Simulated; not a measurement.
CeN: relaxation of cell and atoms with HSEsol

Crystal: CeN.

```
Ce N
1.0
     0.00000    2.50550    2.50550
     2.50550    0.00000    2.50550
     2.50550    2.50550    0.00000
Ce N
1 1
Direct
  0.00000 0.00000 0.00000
  0.50000 0.50000 0.50000
```

```yaml
Program: an electronic-structure code
Task: relaxation of cell and atoms
Functional: HSEsol
Potentials_or_basis: built-in PAW
Cutoff: "420 eV (not typed: the program's choice for these potentials)"
k_mesh: 5 × 5 × 5
Occupations: fermi-dirac, width 0.05 eV
Spin: collinear spin, ferromagnetic start
Starting_moments: "[1.0, 0.0] μB"
```

```
Relaxed volume                         : 16.75 Å³/atom
Relaxed cell                           : a = 3.618 Å, b = 3.618 Å, c = 3.618 Å, α = 60.00°, β = 60.00°, γ = 60.00°
Space group after relaxing (to 0.05 Å) : Fm-3m (No. 225)
Energy gained by relaxing              : 31.0 meV/atom
Ionic steps                            : 7
Pressure after relaxing                : 0.0 GPa
Band gap on the k mesh                 : none (metal or under the smearing width)
Net moment                             : 0.90 μB per cell
Absolute moment                        : 0.99 μB per cell
Site moments                           : Ce +0.83; N -0.04 μB
```

Step by step:
| step | energy change (eV) | largest force (eV/Å) | volume (Å³) |
| --- | --- | --- | --- |
| 1 | 0.0000 | 0.0000 | 31.46 |
| 2 | -0.0568 | 0.0000 | 33.73 |
| 3 | -0.0582 | 0.0000 | 33.44 |
| 4 | -0.0582 | 0.0000 | 33.46 |
| 5 | -0.0619 | 0.0000 | 33.46 |
| 6 | -0.0619 | 0.0000 | 33.50 |
| 7 | -0.0620 | 0.0000 | 33.50 |

Final structure:
```yaml
crystal:
  lattice:
    - [0.00000, 2.55855, 2.55855]
    - [2.55855, 0.00000, 2.55855]
    - [2.55855, 2.55855, 0.00000]
  atoms:
    - { symbol: Ce, position: [0.00000, 0.00000, 0.00000] }
    - { symbol: N, position: [0.50000, 0.50000, 0.50000] }
```

Levels at points of the mesh, in eV from the Fermi level:
Spin up:
| k point | band 5 | band 6 | band 7 | band 8 | band 9 | band 10 | band 11 | band 12 | band 13 | band 14 |
| --- | --- | --- | --- | --- | --- | --- | --- | --- | --- | --- |
| (0.00, 0.00, 0.00) | -14.58 | -1.67 | -1.67 | -1.67 | -0.84 | 2.59 | 2.59 | 2.59 | 4.12 | 4.53 |
Spin down:
```csv
k point,band 6,band 7,band 8,band 9,band 10,band 11
"(0.00, 0.00, 0.00)",-1.64,-1.64,-1.64,2.86,2.86,2.86
```

It took 2.8 min on 2 threads of Intel(R) Xeon(R) 6975P-C (Granite Rapids) (shared host), peak memory 0.82 GiB.

Caveat: the k mesh is coarse (spacing up to 0.43 Å⁻¹), so the values aren't converged, least of all with exact exchange; the magnetic or orbital state may not be the lowest; the plane-wave basis is chosen anew once the cell has moved, so the energies of steps on either side of that aren't comparable; spin-orbit coupling is left out, which moves the levels of the heavy elements; the PAW data sets come from PBE, with cores solved anew for the run's functional, which leaves a small shift of forces and pressure. The state reached can hang on the start; a lower one may exist.
